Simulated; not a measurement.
# TaSe2 (P-3m1): single point with PBE0

Aim: the single point of TaSe2 with PBE0.

Everything below comes from runs of the program. Logs are shortened: lines on timing, memory, paths and dates and some standing lists are left out, and cuts for length are marked.

## 1. Starting point

Symmetry: P-3m1, No. 164, trigonal system. Conventional cell: a = 3.510 Å, b = 3.510 Å, c = 6.600 Å, α = 90.00°, β = 90.00°, γ = 120.00°. Around Ta (site symmetry -3m) lie 6 Se at 2.60 Å. Se (site symmetry 3m) has 3 Ta at 2.60 Å as nearest neighbours.

The cell is a database's computed one.

## 2. Single point, PBE0

input

```
crystal:
  lattice:
    - [3.5098476785, 0.0, 0.0]
    - [-1.7549238393, 3.039617253, 0.0]
    - [0.0, 0.0, 6.59959885]
  atoms:
    - { symbol: Ta, position: [0.0, 0.0, 0.0] }
    - { symbol: Se, position: [0.3333333333, 0.6666666667, 0.24660727] }
    - { symbol: Se, position: [0.6666666667, 0.3333333333, 0.75339273] }
hamiltonian:
  xc: pbe0
  pseudopotentials: { kind: paw }
kpoints:
  mp_grid: { grid: [6, 6, 4] }
scf:
  occupations: { method: fermi_dirac, width: 0.05 }
output:
  forces: true
  stress: true
  eigenvalues: true
  write_density: true
  write_potential: true
  elf: true
  volumetric_format: npy
```

Potentials or basis: built-in PAW.

Output:

```text
Warning: output.stress: scf.convergence.dr2_threshold = 1e-7 eV (the SCF's general default) is looser than the 3e-10 eV advised for a printed stress (1e-10 eV for each atom of the cell: 3). What an SCF threshold leaves in a stress goes as its square root, and in the free energy as the threshold itself, and one threshold admits the most on a small cell: of the crystals measured, under no hybrid functional and no lock of the moments, on runs that ended without the residual-converged pass, on stresses that held no estimate of that error, the worst erred by over 100 MPa in a component at 1e-7 eV an atom and by under 5 at 1e-10. Set scf.convergence.dr2_threshold to 3e-10 eV or tighter. The threshold is an SCF's pass mark: one that does not reach it within its budget of iterations ends unconverged, or closes short of it on a stop that the run arms, and scf.convergence.dr2_threshold's page says what that costs each kind of run
Warning: output.stress: scf.exx.energy_threshold = 1e-6 eV is looser than the 3e-8 eV advised for a stress under a hybrid functional (1e-8 eV for each atom of the cell: 3). Every SCF of the exchange loop can meet its threshold on dr2 while the loop round them stops early: no threshold on dr2 bounds what that leaves in the stress. Set scf.exx.energy_threshold to 3e-8 eV or tighter. The threshold is the loop's pass mark: a loop that does not reach it within its budget of cycles ends unconverged, and scf.exx.energy_threshold's page has the law
GPUs: using 1 of 1 available (devices: 1).
Engine: dft, x86_64-unknown-linux-gnu
Pseudopotentials: kind: paw
Pseudopotential: Ta, paw, valence charge 13, recommended cutoff 420 eV (normal), Ta.paw
Pseudopotential: Se, paw, valence charge 16, recommended cutoff 420 eV (normal), Se.paw
Functional definition: PBE0
  parameter a = 0.25
  parameter kappa = 0.804
  parameter beta = 0.06672455060314922
  exchange = (1 - a)*pbe_x(kappa = kappa, mu = beta*pi^2/3) + a*exact_x
  correlation = pbe_c(beta = beta)
device memory: the entry about to start is reckoned to put 0.8 GiB on a device that reports 30.7 GiB free (of which the cap on the GPU budget leaves the run 18.0 GiB)
GPU FFT provider: cuFFT
GPU libraries: cuBLAS 13.8.2, cuFFT 12.4.0, cuSOLVER 12.3.4
Crystal: 3 atoms, lattice volume = 70.408 Å³
Basis set: ecut = 420 eV, 1349 PW (Γ), exchange–correlation on 48×48×90 points (8 copies of the dense FFT grid, shifted against one another)
Bands: 27, of which v1, the nominal top of the filled ones, is band 23 counted from 1 (22 counted from 0)
Symmetry: 12 space group operations
Space group: P-3m1 (ITA 164), of the structure as read, at distance tolerance 4.1e-5 Å
k-points: 24 of 144
Non-local potential: Ta, projectors of the file, l = 0: 3, l = 1: 2, l = 2: 2, l = 3: 1
Non-local potential: Se, projectors of the file, l = 0: 2, l = 1: 2, l = 2: 3, l = 3: 1
PAW form: soft (Blöchl's): semilocal exchange-correlation on the pseudo side does not see the compensation charge
PAW frozen core: Ta, regenerated for the run's functional, and the local potential with it (the file was generated under x = pbe(κ = 0.804, μ = 0.2195149727645171), c = pbe(β = 0.06672455060314922))
PAW frozen core: Se, regenerated for the run's functional, and the local potential with it (the file was generated under x = pbe(κ = 0.804, μ = 0.2195149727645171), c = pbe(β = 0.06672455060314922))
PAW one-centre angular grid: Ta, 590 points (default); XC on 64 Gauss nodes
PAW one-centre angular grid: Se, 590 points (default); XC on 64 Gauss nodes
Initial density: superposition of atomic densities (neutral atoms: chi_scale 0, normalization atom), corrected by the library's trained network
Initial wavefunctions: pseudopotential atomic-orbital guess
GPU buffer pool allocated for 25920 grid points (all kernels)
GPU transforms: local potential and band sums: pruned to the plane-wave sphere, on 24×24×45
Functional: x = pbe(κ = 0.804, μ = 0.2195149727645171), c = pbe(β = 0.06672455060314922), warm-up for x = 0.75 pbe(κ = 0.804, μ = 0.2195149727645171) + 0.25 exact, c = pbe(β = 0.06672455060314922)
SCF iter   1: F=—  HF=-20872.777103 eV  |F-HF|=—  |Δ(HF+E_count)|=         —  Δρ=4.78e-3  dr2=3.47e-2  ethr=1.77e-3  ⟨swp⟩=5.5  Hψ=2450  notcnv=0
preconditioner: auto → Kerker (q_TF=auto, 2.532 Å⁻¹)  [metal: Δε(μ)=0.045 eV  Ē_g=8.318 eV  σ=0.050 eV  W_gap=0.22  n_scr=22 (ndim 8)  ℏωp=18.2 eV  f_vac=0.097  D(μ)=2.70/eV (n_scr^D=22)]
SCF iter   2: F=—  HF=-20872.771262 eV  |F-HF|=—  |Δ(HF+E_count)|=   5.84e-3  Δρ=1.96e-3  dr2=4.15e-3  ethr=7.71e-5  ⟨swp⟩=3.3  Hψ=1440  notcnv=0  defer=2
iter 3 solved again at ethr=8.03e-7 eV; its pass at ethr=9.23e-6 eV (dr2=3.61e-4 eV) is discarded
SCF iter   3: F=—  HF=-20872.770688 eV  |F-HF|=—  |Δ(HF+E_count)|=   5.74e-4  Δρ=6.28e-4  dr2=3.68e-4  ethr=8.03e-7  ⟨swp⟩=2.8  Hψ=2773  notcnv=0  defer=1
SCF iter   4: F=—  HF=-20872.770683 eV  |F-HF|=—  |Δ(HF+E_count)|=   4.94e-6  Δρ=1.94e-4  dr2=4.83e-5  ethr=8.03e-7  ⟨swp⟩=3.1  Hψ=1617  notcnv=0
SCF iter   5: F=—  HF=-20872.770655 eV  |F-HF|=—  |Δ(HF+E_count)|=   2.79e-5  Δρ=1.04e-4  dr2=1.69e-5  ethr=1.07e-7  ⟨swp⟩=3.0  Hψ=1658  notcnv=0
[... 54 lines left out ...]
SCF iter   3: F=—  HF=-20873.777643 eV  |F-HF|=—  |Δ(HF+E_count)|=   3.17e-4  Δρ=2.22e-5  dr2=6.32e-7  ethr=4.50e-10  ⟨swp⟩=4.2  Hψ=2150  notcnv=0
SCF iter   4: F=—  HF=-20873.777643 eV  |F-HF|=—  |Δ(HF+E_count)|=   1.53e-7  Δρ=5.73e-6  dr2=1.36e-7  ethr=4.50e-10  ⟨swp⟩=3.7  Hψ=1498  notcnv=0
SCF iter   5: F=—  HF=-20873.777643 eV  |F-HF|=—  |Δ(HF+E_count)|=   9.30e-9  Δρ=2.00e-6  dr2=1.11e-7  ethr=6.98e-11  ⟨swp⟩=3.0  Hψ=1412  notcnv=0
SCF iter   6: F=—  HF=-20873.777643 eV  |F-HF|=—  |Δ(HF+E_count)|=   7.69e-7  Δρ=5.56e-6  dr2=3.72e-8  ethr=4.59e-12  ⟨swp⟩=5.1  Hψ=2322  notcnv=0
SCF iter   7: F=—  HF=-20873.777643 eV  |F-HF|=—  |Δ(HF+E_count)|=   8.64e-9  Δρ=3.90e-7  dr2=5.33e-9  ethr=4.59e-12  ⟨swp⟩=4.8  Hψ=1701  notcnv=0
Mixer restart at iter 7: flushing history
SCF iter   8: F=—  HF=-20873.777643 eV  |F-HF|=—  |Δ(HF+E_count)|=   2.38e-8  Δρ=1.41e-6  dr2=1.85e-9  ethr=1.07e-12 (applied; sched 1.00e-12)  ⟨swp⟩=4.3  Hψ=1676  notcnv=0
SCF iter   9: F=—  HF=-20873.777643 eV  |F-HF|=—  |Δ(HF+E_count)|=   2.10e-9  Δρ=1.04e-6  dr2=2.48e-9  ethr=1.00e-12  ⟨swp⟩=4.0  Hψ=1567  notcnv=0
SCF iter  10: F=—  HF=-20873.777643 eV  |F-HF|=—  |Δ(HF+E_count)|=  1.96e-10  Δρ=6.98e-7  dr2=1.33e-9  ethr=1.00e-12  ⟨swp⟩=4.0  Hψ=1584  notcnv=0
SCF iter  11: F=-20873.777643 eV  HF=-20873.777643 eV  |F-HF|=1.35e-10  |Δ(HF+E_count)|=  1.53e-10  Δρ=3.45e-7  dr2=1.84e-10  ethr=1.00e-12  ⟨swp⟩=3.2  Hψ=1345  notcnv=0
SCF 4 converged in 11 iterations: F = -20873.777643 eV  dr2 = 1.84e-10
  Residual-converged pass: ⟨swp⟩=3.0  Hψ=1580  notcnv=0  max |occ|·‖R‖ = 2.6e-7 eV (tolerance 2.7e-7 eV)  dr2=1.81e-10  dr2_onsite=5.56e-12  max |Δocc| = 9.0e-14
hybrid outer 3: dexx = +4.479e-6 eV, tail = 8.01e-6 eV, Δε = 1.87e-2 eV (about 3.90e-4 eV left of the loop's levels), ΔF = 4.95e-3 eV/Å (tail 3.25e-3)
GPU FFT provider: cuFFT
GPU libraries: cuBLAS 13.8.2, cuFFT 12.4.0, cuSOLVER 12.3.4
GPU buffer pool allocated for 25920 grid points (all kernels)
GPU transforms: local potential and band sums: pruned to the plane-wave sphere, on 24×24×45
Exchange kernel: α = 0.2500, full range, Wigner–Seitz truncation, v(0) = 15977.1987 eV·Å³, q-mesh 6×6×4, nearest image of the exchange supercell L = 21.06 Å, pair-density grid 18×18×30, without the augmentation charges, whose exchange is taken in its separable form by FFT convolution over the k-point mesh (sized by the pseudopotential files, 24×24×45 at the most), smooth part of the exact exchange by density-matrix convolution in up to 4.29 GiB of GPU memory as planned if the GPU has room (build and FFT work areas not counted)
Frozen-core exchange: fock
SCF iter   1: F=—  HF=-20873.777643 eV  |F-HF|=—  |Δ(HF+E_count)|=         —  Δρ=9.30e-7  dr2=1.05e-9  ethr=1.67e-10  ⟨swp⟩=5.6  Hψ=1445  notcnv=0
preconditioner: auto → none  [insulator: Δε(μ)=0.351 eV  Ē_g=10.247 eV  σ=0.050 eV  W_gap=0.90  n_scr=22 (ndim 8)  ℏωp=18.2 eV  f_vac=0.101  D(μ)=0.32/eV (n_scr^D=0)]
SCF iter   2: F=-20873.777643 eV  HF=-20873.777643 eV  |F-HF|=8.51e-10  |Δ(HF+E_count)|=  1.60e-10  Δρ=6.26e-7  dr2=9.68e-10  ethr=2.27e-12  ⟨swp⟩=4.0  Hψ=1641  notcnv=0  defer=1
SCF 5 converged in 2 iterations: F = -20873.777643 eV  dr2 = 9.68e-10
  Residual-converged pass: ⟨swp⟩=3.2  Hψ=1663  notcnv=0  max |occ|·‖R‖ = 2.7e-7 eV (tolerance 2.7e-7 eV)  dr2=9.74e-10  dr2_onsite=2.29e-11  max |Δocc| = 4.6e-14
hybrid outer 4: dexx = +2.174e-10 eV, tail = 1.99e-9 eV, Δε = 6.18e-5 eV (about 7.10e-5 eV left of the loop's levels), ΔF = 1.86e-4 eV/Å (tail 5.01e-4)
hybrid SCF converged: 4 outer / 24 inner (+10 warm-up), last move |dexx| = 2.17e-10 eV, tail = 1.99e-9 eV
Stability not checked: this state was not tested for a lower state beside it, because the functional holds exact exchange (a hybrid, or Hartree-Fock), whose exchange loop this test does not read (fock_operator; see scf.lower_state_search)
Free energy (F): -20873.777643 eV
Frozen-core exchange: fock
Harris-Foulkes:  -20873.777643 eV  (|F-HF|=8.51e-10)
Internal energy: -20873.774408 eV  (E = F + TS)
E sigma→0 (E₀):  -20873.776026 eV
Entropy (-TS):   -0.003235 eV (-1.078 meV/atom)
Fermi energy:    10.839867 eV
--- Per-component energies (eV) ---
  E_band       = -1061.692981
  E_kinetic    = 598.650038
  E_local      = -5989.194884  (includes V_loc(G=0)·N_el)
  E_nonlocal   = -1176.146301
  E_hartree    = 2859.538544
  E_xc         = -328.762972
  E_vxc        = -309.028081  (∫ρ·V_xc dr)
  E_exx        = -190.921054  (= α·E_x^exact, valence–valence)
  E_paw        = -12122.891106  (= ΣΔE_a)
  E_vpaw       = 476.793103  (= ΣTr[D̂ρ^β])
  E_aug_tail   = -0.001000  (compensation charges beyond the density's cutoff)
  E_ewald      = -4518.486989
  E_core_change = -5.558685  (= ΣΔE_core)
  E_smearing   = -0.003235  (= −TS)
  E_closure    = -0.000000  (closes the sum)
  Σ components = -20873.777643   (vs F -20873.777643, Δ=0.00e0)
--- Forces (eV/Å), atoms counted from 1 ---
  atom   1  Ta     0.00000000     0.00000000     0.00000000
  atom   2  Se    -0.00000000    -0.00000000    -0.05542704
  atom   3  Se     0.00000000     0.00000000     0.05542704
  max |Σ_I F_I| component: 2.31e-18 eV/Å
--- Stress (GPa, compression-positive) ---
       -1.354484      -0.000000       0.000000
       -0.000000      -1.354484       0.000000
        0.000000       0.000000      -0.340680
  P = ⅓ Tr σ = -1.0165 GPa (-10.165 kbar)
--- Band table (eV; the first three rows and the last of 24) ---
  k-point 0: bands = ["-62.5982", "-41.6741", "-41.6741", "-41.6739", "-41.6739", "-41.6658", "-41.6658", "-41.6653", "-41.6653", "-41.6611", "-41.6606", "-27.6302", "-27.6302", "-27.6176", "-6.1816", "-4.6305", "2.8971", "6.3848", "6.3848", "8.5463", "9.9601", "9.9601", "10.5582", "11.1576", "11.1576", "15.4160", "15.4160"]
  k-point 1: bands = ["-62.5984", "-41.6741", "-41.6741", "-41.6739", "-41.6739", "-41.6658", "-41.6658", "-41.6654", "-41.6654", "-41.6611", "-41.6607", "-27.6303", "-27.6303", "-27.6189", "-6.1018", "-4.7711", "3.3016", "6.3953", "6.3953", "7.4424", "9.9076", "9.9076", "11.1423", "11.1423", "11.4665", "15.5439", "15.5439"]
  k-point 2: bands = ["-62.5983", "-41.6742", "-41.6742", "-41.6738", "-41.6738", "-41.6658", "-41.6658", "-41.6654", "-41.6654", "-41.6610", "-41.6607", "-27.6305", "-27.6305", "-27.6184", "-6.0040", "-4.9263", "3.8612", "6.4059", "6.4059", "6.4693", "9.8564", "9.8564", "11.1281", "11.1281", "11.8169", "15.6754", "15.6754"]
  k-point 23: bands = ["-62.5882", "-41.6742", "-41.6730", "-41.6730", "-41.6726", "-41.6658", "-41.6658", "-41.6653", "-41.6653", "-41.6597", "-41.6597", "-27.7885", "-27.7885", "-27.5640", "-4.1346", "-4.1346", "4.2822", "4.4851", "4.4851", "6.0797", "6.3705", "6.3705", "12.5580", "12.5580", "12.6340", "16.0368", "16.0368"]
```

Run time: 54 s. Hardware: 1 × NVIDIA H100 80GB HBM3 with 2 threads of AMD EPYC 7R13 (Zen 3), shared host; peak memory 3 GiB.

What came out:

```
Free energy            : -20873.7776 eV
Pressure               : -1.0 GPa
Largest force          : 0.055 eV/Å
Band gap on the k mesh : none (metal or under the smearing width)
```

Forces in eV/Å, atoms in the order of the input:
```
Ta   0.000  0.000  0.000
Se   0.000  0.000 -0.055
Se   0.000  0.000  0.055
```

Stress tensor (GPa, compression positive):
```
-1.35  0.00  0.00
 0.00 -1.35  0.00
 0.00  0.00 -0.34
```

Caveat: this functional lacks dispersion, which binds the layers, so the pressure and a relaxed spacing across them are unreliable; the PAW data sets come from PBE, with cores solved anew for the run's functional, which leaves a small shift of forces and pressure; the thresholds are loose for stress. The run has no spin-orbit coupling, so splittings on Ta are missing.
